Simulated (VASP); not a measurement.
# BaCoS2 under changes of volume

One of the cells (22.902 Å³/atom); the others are scaled copies at fixed shape and fractional positions:

```
CELL_PARAMETERS angstrom
3.19903 -3.22451 0.00000
3.19903 3.22451 0.00000
0.00000 0.00000 8.88059
ATOMIC_POSITIONS crystal
Ba 0.25000 0.75000 0.80190
Ba 0.75000 0.25000 0.19810
Co 0.25000 0.75000 0.40680
Co 0.75000 0.25000 0.59320
S 0.25000 0.25000 0.50000
S 0.75000 0.75000 0.50000
S 0.25000 0.75000 0.15040
S 0.75000 0.25000 0.84960
```

* Program: VASP 6.6.1
* Functional: PBE
* Potentials or basis: VASP PAW PBE potentials, release 64 (Ba_sv, Co, S)
* Cutoff: 520 eV
* k mesh: 6 × 6 × 3
* Occupations: fermi-dirac, width 0.05 eV
* Spin: collinear spin, ferromagnetic start
* Starting moments: [0.0, 0.0, 2.0, 2.0, 0.0, 0.0, 0.0, 0.0] μB

```tsv
volume (Å³/atom)	energy over the lowest point (meV/atom)	pressure (GPa)	moment (μB per cell)	largest force (eV/Å)
21.967	0.00	0.2	3.57	0.486
22.434	0.56	-0.8	3.82	0.459
22.902	4.15	-1.7	4.06	0.381
23.836	18.45	-3.4	4.41	0.385
24.304	?	?	?	?
```

Question: What does the run at 24.304 Å³/atom give?

Answer: Energy over the lowest point 29.31 meV/atom; pressure -4.2 GPa; moment 4.49 μB per cell; largest force 0.447 eV/Å.

Worked out: A Birch-Murnaghan fit of order 2 (a polynomial in V^(-2/3)) to the other rows has its minimum at 22.10 Å³/atom with B0 = V·E''(V) = 50 GPa at fixed shape and positions, which overstates the stiffness. It gives 28.87 meV/atom at 24.304 Å³/atom, against the run's 29.31, and -dE/dV = -3.9 GPa, against -4.2. A parabola through the other rows of the moment, of slope 0.241 μB per Å³/atom there, extrapolates to 4.54 μB, against the run's 4.49.

Energies are extrapolated to zero smearing.

Cost: 5 timed runs behind this (PBE equation of state; inputs of 8 atoms) took 7.1 to 11 min of wall time each (median 8.5 min), on one MPI rank of Intel Xeon Platinum 8488C (Sapphire Rapids). Launch command: `mpirun -np 1 vasp_std > vasp.out`. The hosts were shared with other jobs.
